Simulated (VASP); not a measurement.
The system is NaSb.

```
CELL_PARAMETERS angstrom
6.80000 0.00000 0.00000
0.00000 6.34000 0.00000
-5.78193 0.00000 11.05982
ATOMIC_POSITIONS crystal
Na 0.21080 0.38920 0.32510
Na 0.78920 0.88920 0.17490
Na 0.78920 0.61080 0.67490
Na 0.21080 0.11080 0.82510
Na 0.21790 0.67250 0.04090
Na 0.78210 0.17250 0.45910
Na 0.78210 0.32750 0.95910
Na 0.21790 0.82750 0.54090
Sb 0.30760 0.89940 0.29540
Sb 0.69240 0.39940 0.20460
Sb 0.69240 0.10060 0.70460
Sb 0.30760 0.60060 0.79540
Sb 0.29320 0.15990 0.10510
Sb 0.70680 0.65990 0.39490
Sb 0.70680 0.84010 0.89490
Sb 0.29320 0.34010 0.60510
```

```yaml
Program: VASP 6.6.1
Task: relaxation of the atoms
Functional: PBEsol
Potentials_or_basis: VASP PAW PBE potentials, release 64 (Na_pv, Sb)
Cutoff: 520 eV
k_mesh: 4 × 4 × 2
Occupations: fermi-dirac, width 0.02 eV
Spin: no spin polarisation
```

At the start: pressure -0.1 GPa; volume 29.80 Å³/atom.

Question: Where does the relaxation end?

Answer: Over 15 steps the energy falls by 6.2 meV/atom; space group P2_1/c (No. 14, to 0.05 Å).

Step by step:
```tsv
step	energy change (eV)	largest force (eV/Å)	pressure (GPa)
1	0.0000	0.1879	-0.15
2	-0.0176	0.1660	-0.19
3	-0.0463	0.1628	-0.29
4	-0.0481	0.2102	-0.31
5	-0.0647	0.1605	-0.35
6	-0.0890	0.0719	-0.43
7	-0.0895	0.0812	-0.44
8	-0.0933	0.0557	-0.40
9	-0.0959	0.0453	-0.33
10	-0.0960	0.0517	-0.32
11	-0.0979	0.0196	-0.37
12	-0.0981	0.0192	-0.40
13	-0.0984	0.0103	-0.40
14	-0.0984	0.0144	-0.41
15	-0.0986	0.0094	-0.39
```

Final structure:
```cif
data_structure
_symmetry_space_group_name_H-M 'P 1'
_symmetry_Int_Tables_number 1
_cell_length_a 6.8000
_cell_length_b 6.3400
_cell_length_c 12.4800
_cell_angle_alpha 90.000
_cell_angle_beta 117.600
_cell_angle_gamma 90.000
_cell_volume 476.81
loop_
_atom_site_label
_atom_site_type_symbol
_atom_site_fract_x
_atom_site_fract_y
_atom_site_fract_z
_atom_site_occupancy
Na1 Na 0.22828 0.39988 0.32756 1
Na2 Na 0.77172 0.89988 0.17244 1
Na3 Na 0.77172 0.60012 0.67244 1
Na4 Na 0.22828 0.10012 0.82756 1
Na5 Na 0.23234 0.66237 0.04128 1
Na6 Na 0.76766 0.16237 0.45872 1
Na7 Na 0.76766 0.33763 0.95872 1
Na8 Na 0.23234 0.83763 0.54128 1
Sb1 Sb 0.31025 0.90149 0.29863 1
Sb2 Sb 0.68975 0.40149 0.20137 1
Sb3 Sb 0.68975 0.09851 0.70137 1
Sb4 Sb 0.31025 0.59851 0.79863 1
Sb5 Sb 0.28755 0.15922 0.10448 1
Sb6 Sb 0.71245 0.65922 0.39552 1
Sb7 Sb 0.71245 0.84078 0.89552 1
Sb8 Sb 0.28755 0.34078 0.60448 1
```

Caveat: the PAW data sets were made with another functional, which shifts forces and pressure a little.

Time and hardware: the PBEsol relaxation behind this (16 atoms in its input) took 74 min on one MPI rank of AMD EPYC 9R45 (Zen 5). Launch command: `mpirun -np 1 vasp_std > vasp.out`. The host was shared, so the time is rough.
